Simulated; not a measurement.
The cell is COD entry 1523327, as deposited and not checked against the literature; nothing was relaxed.

An input for GdMg₃ and the output that it gave: DFT, PBE, PAW with the program's default frozen-core files, scalar-relativistic.

Command: `dft run input.yaml --threads 1 --pin off --max-ram 6144MiB --backend cpu --events-out ev --progress --plain --runs-dir out` The run took 57 s on 1 thread of Intel(R) Xeon(R) Platinum 8375C CPU @ 2.90GHz (Ice Lake), on a shared host, peak memory 0.63 GiB.

```yaml
crystal:
  lattice:
    - [0.0, 3.655, 3.655]
    - [3.655, 0.0, 3.655]
    - [3.655, 3.655, 0.0]
  atoms:
    - { symbol: Gd, position: [0.0, 0.0, 0.0], spin: 7.0 }
    - { symbol: Mg, position: [0.5, 0.5, 0.5] }
    - { symbol: Mg, position: [0.25, 0.25, 0.25] }
    - { symbol: Mg, position: [0.75, 0.75, 0.75] }
magnetization:
  spin_polarized: true
kpoints:
  mp_grid: { grid: [8, 8, 8] }
  band_path:
    path:
      - [0.0, 0.0, 0.0]
      - [0.5, 0.0, 0.5]
      - [0.625, 0.25, 0.625]
      - [0.375, 0.375, 0.75]
      - [0.0, 0.0, 0.0]
      - [0.5, 0.5, 0.5]
      - [0.5, 0.25, 0.75]
      - [0.5, 0.0, 0.5]
    npoints: 14
scf:
  occupations: { method: fermi_dirac, width: 0.08 }
hamiltonian:
  xc: pbe
  pseudopotentials: { kind: paw }
output:
  forces: true
  stress: true
  eigenvalues: true
  efg: { contact_densities: true }
  populations: true
  bader: true
  dos: { projected: true, de: 0.2, e_range: [-14, 8] }
  write_density: true
  write_potential: true
  elf: true
  volumetric_format: npy
```

Output:

```
Gd: projections on atomic orbitals take those of the free atom [Kr 4d10] 4f7 5s2 5p6 5d1 6s2, of charge +0.00 (hamiltonian.pseudopotentials.projection_atoms); the dataset's partial waves leave at most 2.5e-4 of an orbital's norm unspanned inside its sphere
Gd: output.efg is read without spin–orbit coupling, which moves field gradients at and beside such atoms by some per cent and up to a factor of two; PAW files take it under magnetization.noncollinear and magnetization.spin_orbit
Engine: dft
Pseudopotentials: kind: paw
Pseudopotential: Gd, paw, valence charge 18, recommended cutoff 420 eV (normal)
Pseudopotential: Mg, paw, valence charge 10, recommended cutoff 420 eV (normal)
Functional definition: PBE
  parameter kappa = 0.804
  parameter beta = 0.06672455060314922
  exchange = pbe_x(kappa = kappa, mu = beta*pi^2/3)
  correlation = pbe_c(beta = beta)
Crystal: 4 atoms, lattice volume = 97.654 Å³
Basis set: ecut = 420 eV, 1917 PW (Γ), exchange–correlation on 72×72×72 points (8 copies of the dense FFT grid, shifted against one another)
Bands: 33, of which v1, the nominal top of the filled ones, is band 24 counted from 1 (23 counted from 0)
Symmetry: 48 space group operations
Space group: Fm-3m (ITA 225), of the structure as read, at distance tolerance 4.6e-5 Å
Magnetic group: BNS 225.116 (UNI 1618), of the structure as read, at distance tolerance 4.6e-5 Å
k-points: 29 of 512
Non-local potential: Gd, projectors of the file, l = 0: 3, l = 1: 2, l = 2: 2, l = 3: 3
Non-local potential: Mg, projectors of the file, l = 0: 3, l = 1: 2, l = 2: 1
PAW form: soft (Blöchl's): semilocal exchange-correlation on the pseudo side does not see the compensation charge
PAW one-centre angular grid: Gd, 590 points (default); XC on 64 Gauss nodes
PAW one-centre angular grid: Mg, 110 points (default); XC on 64 Gauss nodes
Initial density: superposition of atomic densities (chi_scale 0.1, normalization cell)
Starting moments: Σ|m| = 7 μB on 1 of 4 sites
Initial wavefunctions: pseudopotential atomic-orbital guess
Functional: x = pbe(κ = 0.804, μ = 0.2195149727645171), c = pbe(β = 0.06672455060314922)
iter 1 solved again at ethr=5.71e-4 eV; its pass at ethr=3.10e-3 eV (dr2=2.74e-1 eV) is discarded
SCF iter   1: F=—  HF=-15103.903296 eV  |F-HF|=—  |Δ(HF+E_count)|=         —  Δρ=1.45e-2 (↑7.98e-3 ↓1.45e-2)  dr2=2.74e-1  dr2_m=6.90e-2  M=6.956 μB ∫|m|=7.035 μB  β_m=0.30  ethr=5.71e-4  ⟨swp⟩=1.0  Hψ=10382  notcnv=0
Mixer restart at iter 1: flushing history
preconditioner: auto → Kerker (q_TF=auto, 2.424 Å⁻¹)  [metal: Δε(μ)=0.049 eV  Ē_g=4.723 eV  σ=0.080 eV  W_gap=0.15  n_scr=14 (ndim 8)  ℏωp=15.0 eV  f_vac=0.000  D(μ)=4.01/eV (n_scr^D=26)]
spin=Collinear: Kerker preconditioning applied to the charge; magnetization (m = ρ↑ − ρ↓) channel mixes plain (no charge-response kernel on spin).
SCF iter   2: F=—  HF=-15103.918328 eV  |F-HF|=—  |Δ(HF+E_count)|=   1.50e-2  Δρ=1.28e-2 (↑6.26e-3 ↓1.28e-2)  dr2=2.08e-1  dr2_m=4.78e-2  M=6.968 μB ∫|m|=7.058 μB  β_m=0.52  ethr=5.70e-4  ⟨swp⟩=1.4  Hψ=1963  notcnv=0  defer=2
SCF iter   3: F=—  HF=-15104.002272 eV  |F-HF|=—  |Δ(HF+E_count)|=   8.39e-2  Δρ=4.06e-3 (↑3.56e-3 ↓4.06e-3)  dr2=2.00e-2  dr2_m=9.54e-3  M=7.029 μB ∫|m|=7.145 μB  β_m=0.57  ethr=4.34e-4  ⟨swp⟩=2.8  Hψ=3510  notcnv=0
SCF iter   4: F=—  HF=-15104.002469 eV  |F-HF|=—  |Δ(HF+E_count)|=   1.97e-4  Δρ=1.71e-3 (↑7.84e-4 ↓1.71e-3)  dr2=8.38e-3  dr2_m=4.35e-4  M=7.085 μB ∫|m|=7.209 μB  β_m=0.74  ethr=4.17e-5  ⟨swp⟩=2.0  Hψ=3632  notcnv=0
SCF iter   5: F=—  HF=-15104.006210 eV  |F-HF|=—  |Δ(HF+E_count)|=   3.74e-3  Δρ=5.23e-4 (↑2.83e-4 ↓5.23e-4)  dr2=5.28e-4  dr2_m=8.61e-5  M=7.117 μB ∫|m|=7.230 μB  β_m=0.87  ethr=1.75e-5  ⟨swp⟩=2.0  Hψ=3058  notcnv=0
SCF iter   6: F=—  HF=-15104.006450 eV  |F-HF|=—  |Δ(HF+E_count)|=   2.39e-4  Δρ=9.63e-5 (↑9.63e-5 ↓8.41e-5)  dr2=3.00e-5  dr2_m=1.19e-6  M=7.129 μB ∫|m|=7.241 μB  β_m=0.94  ethr=1.10e-6  ⟨swp⟩=2.1  Hψ=3285  notcnv=0
SCF iter   7: F=—  HF=-15104.006454 eV  |F-HF|=—  |Δ(HF+E_count)|=   4.22e-6  Δρ=3.49e-5 (↑2.07e-5 ↓3.49e-5)  dr2=2.10e-6  dr2_m=3.89e-7  M=7.130 μB ∫|m|=7.242 μB  β_m=0.97  ethr=6.24e-8  ⟨swp⟩=2.0  Hψ=2853  notcnv=0
SCF iter   8: F=—  HF=-15104.006457 eV  |F-HF|=—  |Δ(HF+E_count)|=   2.48e-6  Δρ=6.56e-6 (↑6.07e-6 ↓6.56e-6)  dr2=1.32e-7  dr2_m=3.27e-9  M=7.131 μB ∫|m|=7.243 μB  β_m=0.98  ethr=4.38e-9  ⟨swp⟩=2.0  Hψ=3542  notcnv=0
SCF iter   9: F=—  HF=-15104.006457 eV  |F-HF|=—  |Δ(HF+E_count)|=   4.68e-8  Δρ=2.69e-6 (↑2.42e-6 ↓2.69e-6)  dr2=2.30e-8  dr2_m=1.01e-9  M=7.131 μB ∫|m|=7.244 μB  β_m=0.99  ethr=2.75e-10  ⟨swp⟩=2.0  Hψ=3416  notcnv=0
SCF iter  10: F=-15104.006457 eV  HF=-15104.006457 eV  |F-HF|=6.99e-9  |Δ(HF+E_count)|=   1.08e-8  Δρ=2.33e-6 (↑4.59e-7 ↓2.33e-6)  dr2=5.69e-9  dr2_m=1.47e-9  M=7.131 μB ∫|m|=7.244 μB  ethr=4.79e-11  ⟨swp⟩=6.4  Hψ=11595  notcnv=0
SCF 1 converged in 10 iterations: F = -15104.006457 eV  dr2 = 5.69e-9
  greatest PAW one-centre occupation: 1.000 electrons in one spin orbital (limit 2), on the Mg atom at site 3 (counted from 0), in its partial waves of l = 0
the search or the solves at the SCF's close seem to have found levels that the self-consistency loop had missed (the run counts 1). By its estimate they hold under 1e-12 electrons; where the run keeps them, the occupations were computed again with them
NSCF: frozen V_eff on 99 k-points
SCF converged after 10 iterations
Magnetization: 7.1314 μB (27.5657 up, 20.4343 down)
Absolute magnetization: 7.2439 μB (∫|ρ↑−ρ↓|, with the PAW one-centre terms)
Spin contamination: 0.0460 ħ² per cell (⟨S²⟩ above its minimum at these occupations)
Per-site moments (μB) at R_I (Å): [(7.012053221903712, 1.3056956759682508), (-0.026106420018930904, 1.305695675968251), (0.004759966518120507, 1.305695675968251), (0.004759966518120485, 1.3056956759682508)]
Free energy (F): -15104.006457 eV
Harris-Foulkes:  -15104.006457 eV  (|F-HF|=6.99e-9)
Internal energy: -15103.943735 eV  (E = F + TS)
E sigma→0 (E₀):  -15103.975096 eV
Entropy (-TS):   -0.062722 eV (-15.680 meV/atom)
Fermi energy:    8.077143 eV
--- Per-component energies (eV) ---
  E_band       = -1096.556038
  E_kinetic    = 626.869348
  E_local      = -6969.597455  (includes V_loc(G=0)·N_el)
  E_nonlocal   = 578.746393
  E_hartree    = 2609.202888
  E_xc         = -318.303526
  E_vxc        = -362.681308  (∫ρ·V_xc dr)
  E_paw        = -7327.344485  (= ΣΔE_a)
  E_vpaw       = -188.302392  (= ΣTr[D̂ρ^β])
  E_aug_tail   = -0.000007  (compensation charges beyond the density's cutoff)
  E_ewald      = -4303.516889
  E_smearing   = -0.062722  (= −TS)
  E_closure    = 0.000000  (closes the sum)
  Σ components = -15104.006457   (vs F -15104.006457, Δ=0.00e0)
--- Forces (eV/Å), atoms counted from 1 ---
  atom   1  Gd    -0.00000000     0.00000000     0.00000000
  atom   2  Mg     0.00000000    -0.00000000     0.00000000
  atom   3  Mg     0.00000000    -0.00000000     0.00000000
  atom   4  Mg     0.00000000    -0.00000000     0.00000000
  max |Σ_I F_I| component: 6.94e-18 eV/Å
--- Stress (GPa, compression-positive) ---
        0.866822      -0.000000       0.000000
        0.000000       0.866822       0.000000
       -0.000000      -0.000000       0.866822
  P = ⅓ Tr σ = 0.8668 GPa (8.668 kbar)
--- PAW observables at the nuclei: V_zz in 10²¹ V/m², potentials from the cell's mean, atoms counted from 1 ---
  atom   1  Gd V_zz =    +0.000000   η = 0.0000   by run symmetry: forbidden
            electrostatic potential = -11770.761863 V   contact ρ = 3982655.673450 e/Å³   contact ρ_s (e/Å³): all electrons +10.910876, valence +81.535023
  atom   2  Mg V_zz =    -0.000000   η = 0.0000   by run symmetry: forbidden
            electrostatic potential = -1102.188777 V   contact ρ = 7799.648110 e/Å³   contact ρ_s (e/Å³): all electrons -0.385763, valence -0.377771
  atom   3  Mg V_zz =    +0.000000   η = 0.0000   by run symmetry: forbidden
            electrostatic potential = -1102.375524 V   contact ρ = 7801.839435 e/Å³   contact ρ_s (e/Å³): all electrons -0.285501, valence -0.281844
  atom   4  Mg V_zz =    +0.000000   η = 0.0000   by run symmetry: forbidden
            electrostatic potential = -1102.375524 V   contact ρ = 7801.839435 e/Å³   contact ρ_s (e/Å³): all electrons -0.285501, valence -0.281844
--- Band table (eV; the first three rows and the last of 58) ---
  k-point 0 ↑: bands = ["-67.5082", "-67.4546", "-67.4543", "-37.1821", "-34.2608", "-34.2608", "-34.2608", "-34.2104", "-34.2104", "-34.2104", "-34.2066", "-34.2066", "-34.2066", "-14.6395", "-14.6395", "-14.6395", "1.7552", "3.3708", "3.3937", "3.3937", "3.3937", "3.4247", "3.4247", "3.4247", "7.2775", "7.2775", "7.2775", "8.7816", "8.7816", "10.2125", "10.2125", "10.2125", "10.6825"]
  k-point 1 ↑: bands = ["-67.5082", "-67.4546", "-67.4543", "-37.1821", "-34.2608", "-34.2608", "-34.2607", "-34.2102", "-34.2102", "-34.2101", "-34.2068", "-34.2067", "-34.2067", "-14.6422", "-14.6399", "-14.6399", "1.9083", "3.3723", "3.3931", "3.3950", "3.3950", "3.4226", "3.4226", "3.4247", "6.8907", "7.3272", "7.3272", "8.5543", "8.5543", "9.8054", "10.6402", "10.6402", "11.1317"]
  k-point 2 ↑: bands = ["-67.5082", "-67.4545", "-67.4543", "-37.1821", "-34.2610", "-34.2610", "-34.2607", "-34.2098", "-34.2098", "-34.2093", "-34.2075", "-34.2070", "-34.2070", "-14.6487", "-14.6408", "-14.6408", "2.3558", "3.3759", "3.3918", "3.3981", "3.3981", "3.4178", "3.4178", "3.4249", "6.0298", "7.3349", "7.3349", "8.4676", "8.4676", "9.2391", "11.0406", "11.1262", "11.1262"]
  k-point 28 ↓: bands = ["-67.5144", "-67.4552", "-67.4552", "-34.2691", "-34.2676", "-34.2676", "-34.2208", "-34.2117", "-34.2090", "-34.2090", "-34.2079", "-34.2079", "-34.0835", "-12.3961", "-12.3961", "-12.3875", "4.9363", "5.3502", "5.3502", "6.0534", "8.4161", "8.4161", "8.5566", "8.5711", "8.5711", "8.5720", "8.5735", "9.3217", "9.3217", "9.7409", "10.3915", "11.2134", "13.2318"]
--- Löwdin populations: 4 sites ---
  site symbol       q [e]    m [muB]
     0     Gd     19.4287     7.2488
     1     Mg      9.0748    -0.0326
     2     Mg      9.1349    -0.0217
     3     Mg      9.1349    -0.0217
  spilling = 0.025557 (of n_electrons = 48.000000)
--- Bader charges: 4 sites ---
  site symbol  charge [e]  shift [e]    m [muB]
     0     Gd      0.4043     0.0000     7.1376
     1     Mg      0.7630     0.0006    -0.0243
     2     Mg     -0.5837     0.0003     0.0090
     3     Mg     -0.5837     0.0003     0.0090
  estimated error of the sums over rays = 7.5e-4 e
```

Where the f shell is localised, expect the real compound to differ from this run without U.

The magnetic state is the one reached from the start moments; no search over orders was made, so it needn't be the ground state.
